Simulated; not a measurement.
NaHg2:

```xyz
3
Lattice="5.0952 0.0000 0.0000 -2.5476 4.4126 0.0000 0.0000 0.0000 3.2729" Properties=species:S:1:pos:R:3 pbc="T T T"
Hg    2.5476    1.4709    1.6365
Hg    0.0000    2.9417    1.6365
Na    0.0000    0.0000    0.0000
```

The cell isn't the ideal one: volume scaled by 1.04.

```yaml
Program: an electronic-structure code
Task: relaxation of cell and atoms
Functional: PBEsol
Potentials_or_basis: built-in PAW
Cutoff: "420 eV (not typed: the program's choice for these potentials)"
k_mesh: 6 × 6 × 8
Occupations: methfessel-paxton, width 0.2 eV
Spin: no spin polarisation
```

At the start: volume 24.53 Å³/atom.

Problem. How do energy, volume and symmetry change on relaxing?

Solution. It ends after 5 steps and the volume is 23.31 Å³/atom (-5.0 %); space group P6/mmm (No. 191, to 0.05 Å).

Step by step:
```csv
step,energy change (eV),largest force (eV/Å),volume (Å³)
1,0.0000,0.0000,73.58
2,-0.0154,0.0000,71.17
3,-0.0180,0.0000,69.61
4,-0.0181,0.0000,69.92
5,-0.0174,0.0000,69.92
```

Final structure:
```xyz
3
Lattice="5.0300 0.0000 0.0000 -2.5150 4.3561 0.0000 0.0000 0.0000 3.1909" Properties=species:S:1:pos:R:3 pbc="T T T"
Hg    2.5150    1.4520    1.5954
Hg    0.0000    2.9041    1.5954
Na    0.0000    0.0000    0.0000
```

Caveat: the plane-wave basis is chosen anew once the cell has moved, so the energies of steps on either side of that aren't comparable; the PAW data sets come from PBE, with cores solved anew for the run's functional, which leaves a small shift of forces and pressure.

Cost: the PBEsol cell relaxation behind this (3 atoms in its input) took 11 s of wall time on 2 threads of Arm Neoverse V1, with a peak memory of 0.38 GiB. Launch command: `dft run input.yaml --threads 2 --pin off --max-ram 5632MiB --backend cpu --events-out ev --progress --plain --runs-dir out`. The host was shared, so the time is rough. The program was a development build.
